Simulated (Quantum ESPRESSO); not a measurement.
The system is TePd.

```
CELL_PARAMETERS angstrom
4.15210 0.00000 0.00000
-2.07605 3.59582 0.00000
0.00000 0.00000 5.67190
ATOMIC_POSITIONS crystal
Te 0.66667 0.33333 0.75000
Te 0.33333 0.66667 0.25000
Pd 0.00000 0.00000 0.50000
Pd 0.00000 0.00000 0.00000
```

```yaml
Program: Quantum ESPRESSO 7.5
Task: single point
Functional: PBEsol
Potentials_or_basis: GBRV 1.5 PBEsol
Cutoff: 612 eV
Density_cutoff: 4898 eV
k_mesh: 7 × 7 × 5
Occupations: fermi-dirac, width 0.05 eV
Spin: no spin polarisation
```

On this cell: pressure 0.4 GPa; largest force under 0.003 eV/Å; band gap on the k mesh none (metal or under the smearing width).

The same run follows on a disturbed copy (atoms moved at random, drawn with an rms of 0.05 Å):

```
Te Pd
1.0
     4.15210    0.00000    0.00000
    -2.07605    3.59582    0.00000
     0.00000    0.00000    5.67190
Te Pd
2 2
Direct
  0.66944 0.33727 0.74893
  0.33547 0.66746 0.24351
  0.01528 0.01172 0.50876
  0.98641 0.00465 0.00052
```

What does the disturbed cell give?

The energy (extrapolated to zero smearing) moves by +7.1 meV/atom; pressure 0.7 GPa; largest force 0.464 eV/Å; band gap on the k mesh none (metal or under the smearing width).

Forces in eV/Å, atoms in the order of the input:
```
Te  -0.041  0.088  0.042
Te  -0.141  0.086  0.266
Pd  -0.072 -0.119 -0.442
Pd   0.254 -0.055  0.135
```

Stress tensor (GPa, compression positive):
```
 1.15  0.21  0.02
 0.21  0.99 -0.01
 0.02 -0.01 -0.15
```

Of two timed runs behind this (PBEsol single point; inputs of 4 atoms), the shorter took 42 s of wall time and the longer 99 s, on 2 MPI ranks of Intel Xeon at 2.7 GHz. Launch command of the longer: `OMP_NUM_THREADS=1 mpirun -n 2 pw.x -nk 2 -in pw.in > pw.out`. The hosts were shared with other jobs.
